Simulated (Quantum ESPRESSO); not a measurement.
A calculation with Quantum ESPRESSO 7.5 of MnIr (native input, structure typed inline):

pw.in

```
&CONTROL
  calculation = 'scf'
  prefix = 'pwscf'
  outdir = './tmp'
  pseudo_dir = './pseudo'
  tprnfor = .true.
  tstress = .true.
  disk_io = 'low'
/
&SYSTEM
  ibrav = 0
  celldm(1) = 8
  nat = 2
  ntyp = 2
  ecutwfc = 45
  ecutrho = 360
  nbnd = 25
  occupations = 'smearing'
  smearing = 'fd'
  degauss = 0.00367493
  nspin = 2
  starting_magnetization(1) = 0.04
  starting_magnetization(2) = 0.2667
/
&ELECTRONS
  conv_thr = 4d-10
  electron_maxstep = 120
  mixing_beta = 0.3
/
ATOMIC_SPECIES
Ir   192.2170 ir_pbesol_v1.2.uspp.F.UPF
Mn    54.9380 mn_pbesol_v1.5.uspp.F.UPF
CELL_PARAMETERS alat
  0.3128906259114   0.1806474870901   1.0015221111528
 -0.3128906259114   0.1806474870901   1.0015221111528
  0.0000000000000  -0.3612949742039   1.0015221111528
ATOMIC_POSITIONS crystal
Ir     0.0000000000    0.0000000000    0.0000000000
Mn     0.5000000000    0.5000000000    0.5000000000
K_POINTS automatic
12 12 12 0 0 0
```

File pp_density.in:

```
&INPUTPP
  prefix = 'pwscf'
  outdir = './tmp'
  filplot = 'density.dat'
  plot_num = 0
/
&PLOT
  nfile = 1
  filepp(1) = 'density.dat'
  iflag = 3
  output_format = 6
  fileout = 'density.cube'
/
```

The input pp_potential.in:

```
&INPUTPP
  prefix = 'pwscf'
  outdir = './tmp'
  filplot = 'potential.dat'
  plot_num = 11
/
&PLOT
  nfile = 1
  filepp(1) = 'potential.dat'
  iflag = 3
  output_format = 6
  fileout = 'potential.cube'
/
```

The input pp_spin.in:

```
&INPUTPP
  prefix = 'pwscf'
  outdir = './tmp'
  filplot = 'spin.dat'
  plot_num = 6
/
&PLOT
  nfile = 1
  filepp(1) = 'spin.dat'
  iflag = 3
  output_format = 6
  fileout = 'spin.cube'
/
```

Potentials or basis: GBRV 1.5 PBEsol.

Run with:

```bash
$ OMP_NUM_THREADS=1 mpirun -n 2 pw.x -nk 2 -in pw.in > pw.out
$ OMP_NUM_THREADS=1 mpirun -n 1 pp.x -in pp_density.in > pp_density.out
$ OMP_NUM_THREADS=1 mpirun -n 1 pp.x -in pp_potential.in > pp_potential.out
$ OMP_NUM_THREADS=1 mpirun -n 1 pp.x -in pp_spin.in > pp_spin.out
```

The cell comes from a database or a generator and needn't be the stable form of this composition.

Problem. Write the same calculation in another form: ASE script, structure typed inline.

Solution. As run:

run.py

```python
import numpy as np
from ase.calculators.espresso import Espresso, EspressoProfile
from ase import Atoms

atoms = Atoms(['Ir', 'Mn'],
              cell=[[1.3245967099, 0.764756267, 4.2398614195], [-1.3245967099, 0.764756267, 4.2398614195], [0.0, -1.5295125341, 4.2398614195]],
              scaled_positions=[[0.0, 0.0, 0.0], [0.5, 0.5, 0.5]],
              pbc=True)
atoms.set_initial_magnetic_moments([0.6, 4.0])

input_data = {
    'control': {'calculation': 'scf', 'prefix': 'pwscf', 'outdir': './tmp', 'tprnfor': True, 'tstress': True, 'disk_io': 'nowf'},
    'system': {'ecutwfc': 45.0, 'ecutrho': 360.0, 'nbnd': 25, 'occupations': 'smearing', 'smearing': 'fd', 'degauss': 0.00367493, 'nspin': 2},
    'electrons': {'conv_thr': 4e-10, 'electron_maxstep': 120, 'mixing_beta': 0.3},
}
pseudopotentials = {'Mn': 'mn_pbesol_v1.5.uspp.F.UPF', 'Ir': 'ir_pbesol_v1.2.uspp.F.UPF'}
profile = EspressoProfile(command='mpirun -n 2 pw.x -nk 2', pseudo_dir='pseudo')
dft = Espresso(profile=profile, input_data=input_data, pseudopotentials=pseudopotentials, kpts=(12, 12, 12), koffset=(0, 0, 0))
atoms.calc = dft

print(f'energy {atoms.get_potential_energy():.8f} eV')
print('forces (eV/A)')
print(np.round(atoms.get_forces(), 6))
print('stress (eV/A^3, Voigt)')
print(np.round(atoms.get_stress(), 8))
print(f'Fermi level {dft.get_fermi_level():.4f} eV')
```

Potentials or basis: GBRV 1.5 PBEsol.

Launch:

```console
$ OMP_NUM_THREADS=1 python run.py
```

Both were run:

|  | native input, structure typed inline | ASE script, structure typed inline |
| --- | --- | --- |
| Pressure | -7.6 GPa | -7.6 GPa |
| Band gap on the k mesh | none (metal or under the smearing width) | none (metal or under the smearing width) |
| Net moment | 1.23 μB per cell | 1.23 μB per cell |
| Absolute moment | 1.42 μB per cell | 1.42 μB per cell |
| Site moments | Ir -0.07; Mn +1.28 μB | Ir -0.07; Mn +1.28 μB |
| Valence electrons inside the program's atomic spheres | Ir 12.51; Mn 13.63 | Ir 12.51; Mn 13.63 |

Keys that steer only the numerical path or the files written may differ.

Timing: of two timed runs behind this (PBEsol single point; inputs of 2 atoms), the shorter needed 4 min of wall time and the longer 4.1 min, on 2 MPI ranks of Arm Neoverse V2. The hosts were shared with other jobs, which can slow a run.
